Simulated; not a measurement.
# WO3 (P6/mmm): band structure with PBE

Aim: the band structure of WO3 with PBE.

Program: an electronic-structure code. These are calculated values, not measurements. Logs are shortened: lines on timing, memory, paths and dates and some standing lists are left out, and cuts for length are marked.

## Step 1: The crystal as given

The structure is hexagonal, space group P6/mmm (No. 191). Conventional cell: a = 7.298 Å, b = 7.298 Å, c = 3.899 Å, α = 90.00°, β = 90.00°, γ = 120.00°. W (site symmetry mmm) has 6 O at 1.89 to 1.95 Å as nearest neighbours. O (site symmetry mm2) has 2 W at 1.89 Å as nearest neighbours. O (site symmetry mmm) has 2 W at 1.95 Å as nearest neighbours.

## Step 2: Band structure, PBE

input.yaml

```yaml
crystal:
  lattice:
    - [7.298, 0.0, 0.0]
    - [-3.649, 6.3202533968, 0.0]
    - [0.0, 0.0, 3.899]
  atoms:
    - { symbol: W, position: [0.0, 0.5, 0.0] }
    - { symbol: W, position: [0.5, 0.5, 0.0] }
    - { symbol: W, position: [0.5, 0.0, 0.0] }
    - { symbol: O, position: [0.424, 0.212, 0.0] }
    - { symbol: O, position: [0.212, 0.788, 0.0] }
    - { symbol: O, position: [0.788, 0.576, 0.0] }
    - { symbol: O, position: [0.576, 0.788, 0.0] }
    - { symbol: O, position: [0.788, 0.212, 0.0] }
    - { symbol: O, position: [0.212, 0.424, 0.0] }
    - { symbol: O, position: [0.0, 0.5, 0.5] }
    - { symbol: O, position: [0.5, 0.5, 0.5] }
    - { symbol: O, position: [0.5, 0.0, 0.5] }
hamiltonian:
  xc: pbe
  pseudopotentials: { kind: paw }
kpoints:
  mp_grid: { grid: [4, 4, 7] }
  band_path:
    path:
      - [[0.0, 0.0, 0.0], [0.5, 0.0, 0.0], [0.3333333333, 0.3333333333, 0.0], [0.0, 0.0, 0.0], [0.0, 0.0, 0.5], [0.5, 0.0, 0.5], [0.3333333333, 0.3333333333, 0.5], [0.0, 0.0, 0.5]]
      - [[0.5, 0.0, 0.5], [0.5, 0.0, 0.0]]
      - [[0.3333333333, 0.3333333333, 0.0], [0.3333333333, 0.3333333333, 0.5]]
    npoints: 10
scf:
  occupations: { method: fermi_dirac, width: 0.05 }
  n_extra_bands: 30
output:
  forces: true
  stress: true
  eigenvalues: true
  fatbands: false
```

Potentials or basis: built-in PAW.

On the command line:

```console
> dft run input.yaml --threads 4 --pin off --max-ram 11264MiB --backend cpu --events-out ev --progress --plain --runs-dir out
```

The program printed:

```text
Warning: RAYON_NUM_THREADS=4 ignored (pool sized by the plan → 4); use --threads N
scf.n_extra_bands = 30 over 48 filled bands (N_el = 96.0): the run solves 78 bands
Engine: dft, aarch64-unknown-linux-gnu
Pseudopotentials: kind: paw
Pseudopotential: W, paw, valence charge 14, recommended cutoff 420 eV (normal), W.paw
Pseudopotential: O, paw, valence charge 6, recommended cutoff 420 eV (normal), O.paw
Functional definition: PBE
  parameter kappa = 0.804
  parameter beta = 0.06672455060314922
  exchange = pbe_x(kappa = kappa, mu = beta*pi^2/3)
  correlation = pbe_c(beta = beta)
Crystal: 12 atoms, lattice volume = 179.842 Å³
Basis set: ecut = 420 eV, 3493 PW (Γ), exchange–correlation on 100×100×54 points (8 copies of the dense FFT grid, shifted against one another)
Bands: 78, of which v1, the nominal top of the filled ones, is band 48 counted from 1 (47 counted from 0)
Symmetry: 24 space group operations
Space group: P6/mmm (ITA 191), of the structure as read, at distance tolerance 5.6e-5 Å
k-points: 16 of 112
Non-local potential: W, projectors of the file, l = 0: 3, l = 1: 2, l = 2: 2, l = 3: 1
Non-local potential: O, projectors of the file, l = 0: 2, l = 1: 2, l = 2: 1
PAW form: soft (Blöchl's): semilocal exchange-correlation on the pseudo side does not see the compensation charge
PAW one-centre angular grid: W, 590 points (default); XC on 64 Gauss nodes
PAW one-centre angular grid: O, 110 points (default); XC on 64 Gauss nodes
Initial density: superposition of atomic densities (neutral atoms: chi_scale 0, normalization atom), corrected by the library's trained network
Initial wavefunctions: pseudopotential atomic-orbital guess
Functional: x = pbe(κ = 0.804, μ = 0.2195149727645171), c = pbe(β = 0.06672455060314922)
SCF iter   1: F=—  HF=-36264.475724 eV  |F-HF|=—  |Δ(HF+E_count)|=         —  Δρ=3.18e-3  dr2=9.52e-3  ethr=1.77e-3  ⟨swp⟩=6.0  Hψ=5468  notcnv=0  defer=93
preconditioner: auto → Resta (q_TF=auto, 2.457 Å⁻¹)  ε∞=3.1  [insulator: Δε(μ)=0.658 eV  Ē_g=16.087 eV  σ=0.050 eV  W_gap=1.00  n_scr=44 (ndim 8)  ℏωp=23.5 eV  f_vac=0.258  D(μ)=0.01/eV (n_scr^D=0)  ε∞_Penn≈3.1  vacuum switching on, ρ_ref=1.9e-2 e/Å³]
SCF iter   2: F=—  HF=-36264.476905 eV  |F-HF|=—  |Δ(HF+E_count)|=   1.18e-3  Δρ=1.82e-3  dr2=2.90e-3  ethr=9.91e-6  ⟨swp⟩=2.0  Hψ=1917  notcnv=0  defer=309
SCF iter   3: F=—  HF=-36264.476910 eV  |F-HF|=—  |Δ(HF+E_count)|=   4.97e-6  Δρ=9.18e-4  dr2=4.58e-4  ethr=3.03e-6  ⟨swp⟩=2.0  Hψ=1417  notcnv=0  defer=309
SCF iter   4: F=—  HF=-36264.477215 eV  |F-HF|=—  |Δ(HF+E_count)|=   3.05e-4  Δρ=1.92e-4  dr2=2.65e-5  ethr=4.77e-7  ⟨swp⟩=2.1  Hψ=1269  notcnv=0  defer=309
SCF iter   5: F=—  HF=-36264.476271 eV  |F-HF|=—  |Δ(HF+E_count)|=   9.44e-4  Δρ=6.63e-5  dr2=6.93e-6  ethr=2.76e-8  ⟨swp⟩=2.0  Hψ=1528  notcnv=0  defer=309
SCF iter   6: F=—  HF=-36264.476271 eV  |F-HF|=—  |Δ(HF+E_count)|=   2.98e-7  Δρ=2.26e-5  dr2=9.92e-7  ethr=7.22e-9  ⟨swp⟩=2.0  Hψ=1461  notcnv=0  defer=309
SCF iter   7: F=-36264.476271 eV  HF=-36264.476271 eV  |F-HF|=2.65e-8  |Δ(HF+E_count)|=   9.81e-8  Δρ=5.79e-6  dr2=4.96e-8  ethr=1.04e-10  ⟨swp⟩=11.8  Hψ=7196  notcnv=0
SCF 1 converged in 7 iterations: F = -36264.476271 eV  dr2 = 4.96e-8
NSCF: frozen V_eff on 93 k-points
SCF converged after 7 iterations
Free energy (F): -36264.476271 eV
Harris-Foulkes:  -36264.476271 eV  (|F-HF|=2.65e-8)
Internal energy: -36264.476131 eV  (E = F + TS)
E sigma→0 (E₀):  -36264.476201 eV
Entropy (-TS):   -0.000140 eV (-0.012 meV/atom)
Fermi energy:    5.318008 eV
--- Per-component energies (eV) ---
  E_band       = -1158.516819
  E_kinetic    = 2911.065818
  E_local      = -10050.909517  (includes V_loc(G=0)·N_el)
  E_nonlocal   = 422.778873
  E_hartree    = 3900.392985
  E_xc         = -1456.086949
  E_vxc        = -1551.294982  (∫ρ·V_xc dr)
  E_paw        = -27106.333150  (= ΣΔE_a)
  E_vpaw       = -690.976111  (= ΣTr[D̂ρ^β])
  E_aug_tail   = 0.022037  (compensation charges beyond the density's cutoff)
  E_ewald      = -4885.406227
  E_smearing   = -0.000140  (= −TS)
  E_closure    = 0.000000  (closes the sum)
  Σ components = -36264.476271   (vs F -36264.476271, Δ=0.00e0)
--- Forces (eV/Å), atoms counted from 1 ---
  atom   1  W      0.00000000    -0.00000000     0.00000000
  atom   2  W     -0.00000000     0.00000000     0.00000000
  atom   3  W      0.00000000     0.00000000     0.00000000
  atom   4  O     -0.06723354    -0.03881730     0.00000000
  atom   5  O     -0.06723354     0.03881730     0.00000000
  atom   6  O      0.00000000     0.07763461     0.00000000
  atom   7  O      0.06723354     0.03881730     0.00000000
  atom   8  O      0.06723354    -0.03881730     0.00000000
  atom   9  O      0.00000000    -0.07763461     0.00000000
  atom  10  O     -0.00000000     0.00000000     0.00000000
  atom  11  O     -0.00000000     0.00000000     0.00000000
  atom  12  O      0.00000000     0.00000000     0.00000000
  max |Σ_I F_I| component: 6.94e-17 eV/Å
--- Stress (GPa, compression-positive) ---
        9.322102       0.000000       0.000000
        0.000000       9.322102       0.000000
        0.000000       0.000000      -8.830462
  P = ⅓ Tr σ = 3.2712 GPa (32.712 kbar)
--- Band table (eV; the first three rows and the last of 16) ---
  k-point 0: bands = ["-69.8178", "-69.8162", "-69.8162", "-34.1685", "-34.1534", "-34.1534", "-34.0730", "-34.0320", "-34.0320", "-33.9649", "-33.9567", "-33.9567", "-13.6346", "-13.1211", "-13.1211", "-12.3971", "-12.3971", "-12.3806", "-11.6261", "-11.5436", "-11.5436", "-2.2174", "-2.0240", "-2.0240", "-0.8411", "1.0571", "1.2670", "1.2670", "1.7283", "2.0710", "2.1618", "2.1968", "2.1968", "2.4104", "2.4104", "2.5080", "2.5080", "3.3604", "3.3604", "3.4984", "3.6657", "3.6657", "3.7468", "3.7468", "3.9124", "4.0644", "4.1061", "4.1061", "5.6128", "5.7259", "5.7259", "7.4289", "7.4289", "9.0803", "9.1853", "9.1853", "9.3499", "10.8620", "10.8620", "10.9015", "11.6838", "13.0663", "13.0663", "14.9556", "15.8226", "15.8226", "16.0044", "17.2232", "17.2232", "17.3170", "19.0959", "19.3178", "19.9000", "20.9472", "21.2979", "21.7129", "21.7129", "21.7179"]
  k-point 1: bands = ["-69.8178", "-69.8162", "-69.8162", "-34.1679", "-34.1529", "-34.1529", "-34.0725", "-34.0315", "-34.0315", "-33.9750", "-33.9667", "-33.9667", "-13.5986", "-13.1020", "-13.1020", "-12.2138", "-12.2112", "-12.2112", "-11.6207", "-11.5386", "-11.5386", "-2.2156", "-2.0221", "-2.0221", "-0.8279", "0.5554", "0.8253", "0.8253", "1.2102", "1.6826", "1.6826", "2.0603", "2.1972", "2.1972", "2.3714", "2.4284", "2.4284", "3.2734", "3.4345", "3.4422", "3.4422", "3.4945", "3.4945", "3.7066", "3.7066", "3.8509", "3.8627", "3.8627", "6.4653", "6.5491", "6.5491", "7.4359", "7.4359", "9.2273", "9.3276", "9.3276", "9.6133", "11.6387", "11.6780", "11.6780", "12.0581", "13.4325", "13.4325", "14.9182", "15.9673", "15.9673", "16.1161", "17.3192", "17.3803", "17.3803", "17.8990", "18.8429", "20.9521", "21.1912", "21.3647", "21.4341", "21.4341", "21.6081"]
  k-point 2: bands = ["-69.8178", "-69.8161", "-69.8161", "-34.1667", "-34.1518", "-34.1518", "-34.0715", "-34.0304", "-34.0304", "-33.9976", "-33.9891", "-33.9891", "-13.5365", "-13.0744", "-13.0744", "-11.7745", "-11.7303", "-11.7303", "-11.6084", "-11.5273", "-11.5273", "-2.2117", "-2.0216", "-2.0216", "-0.7992", "-0.2175", "-0.1253", "-0.0343", "-0.0343", "0.1769", "0.1769", "2.0080", "2.1429", "2.1429", "2.4404", "2.4404", "2.5091", "2.6620", "2.7186", "2.7829", "2.7829", "3.2787", "3.2787", "3.6950", "3.6950", "4.4862", "4.5538", "4.5538", "7.4478", "7.4478", "7.7515", "7.8142", "7.8142", "9.6709", "9.7550", "9.7550", "9.7712", "12.3204", "12.3204", "12.4923", "13.5390", "14.7566", "15.0174", "15.0174", "16.3775", "16.3775", "16.4486", "16.7092", "17.3240", "17.6748", "17.6748", "18.3692", "19.7541", "20.0191", "20.0191", "20.9223", "21.1371", "21.1371"]
  k-point 15: bands = ["-69.8172", "-69.8166", "-69.8161", "-34.1400", "-34.1392", "-34.1038", "-34.1035", "-34.0686", "-34.0438", "-34.0127", "-34.0098", "-34.0069", "-13.1616", "-12.9246", "-12.4381", "-12.4343", "-11.8358", "-11.8244", "-11.3223", "-11.2968", "-11.2711", "-1.5991", "-1.5579", "-1.3782", "-1.3304", "-1.1646", "-0.2169", "-0.1977", "-0.0691", "0.0670", "0.1032", "0.4306", "0.4632", "0.6834", "1.1846", "1.3796", "1.6980", "1.8396", "1.9788", "3.4713", "3.5183", "3.7412", "3.8295", "4.0416", "4.4069", "4.4241", "4.8002", "4.8087", "7.5840", "8.5861", "8.7784", "8.8449", "9.2684", "9.2805", "9.3452", "9.8831", "9.9199", "13.0280", "13.5586", "14.0760", "14.9012", "15.1376", "15.3531", "15.8587", "15.9058", "16.1590", "16.3041", "16.3997", "16.6299", "17.3912", "17.6029", "18.8934", "18.9929", "19.6752", "19.7875", "19.9134", "20.7393", "20.9629"]
```

It took 13 s on 4 threads of Arm Neoverse V2, shared host; peak memory 0.93 GiB.

Results:

```yaml
Free_energy: -36264.4763 eV
Pressure: 3.3 GPa
Largest_force: 0.078 eV/Å
Band_gap_on_the_k_mesh: 0.68 eV, indirect (least direct gap 1.51 eV)
Band_gap_along_the_path: 0.63 eV, indirect (least direct gap 1.51 eV)
```

Forces in eV/Å, atoms in the order of the input:
```
W    0.000  0.000  0.000
W    0.000  0.000  0.000
W    0.000  0.000  0.000
O   -0.067 -0.039  0.000
O   -0.067  0.039  0.000
O    0.000  0.078  0.000
O    0.067  0.039  0.000
O    0.067 -0.039  0.000
O    0.000 -0.078  0.000
O    0.000  0.000  0.000
O    0.000  0.000  0.000
O    0.000  0.000  0.000
```

Levels at the corners of the path, in eV from the valence-band top:
```
point  band 44  band 45  band 46  band 47  band 48  band 49  band 50  band 51  band 52  band 53
    Γ    -1.23    -1.07    -0.91    -0.87    -0.87     0.63     0.75     0.75     2.45     2.45
    M    -1.26    -1.16    -0.89    -0.86    -0.81     0.71     2.59     2.66     2.67     2.71
    K    -1.29    -1.29    -1.07    -1.07    -0.67     1.78     1.78     1.97     2.49     3.39
    Γ    -1.23    -1.07    -0.91    -0.87    -0.87     0.63     0.75     0.75     2.45     2.45
    A    -1.28    -1.28    -0.07     0.00     0.00     2.48     2.48     3.79     3.84     3.84
    L    -0.72    -0.58    -0.53    -0.43    -0.03     2.71     3.58     3.82     4.20     4.31
    H    -0.86    -0.82    -0.30    -0.21    -0.21     2.55     4.03     4.03     4.05     4.05
    A    -1.28    -1.28    -0.07     0.00     0.00     2.48     2.48     3.79     3.84     3.84
    L    -0.72    -0.58    -0.53    -0.43    -0.03     2.71     3.58     3.82     4.20     4.31
    M    -1.26    -1.16    -0.89    -0.86    -0.81     0.71     2.59     2.66     2.67     2.71
    K    -1.29    -1.29    -1.07    -1.07    -0.67     1.78     1.78     1.97     2.49     3.39
    H    -0.86    -0.82    -0.30    -0.21    -0.21     2.55     4.03     4.03     4.05     4.05
```

Caveat: the pressure holds a Pulay correction of +0.6 GPa for the finite cutoff; spin-orbit coupling is left out, which moves the levels of the heavy elements.
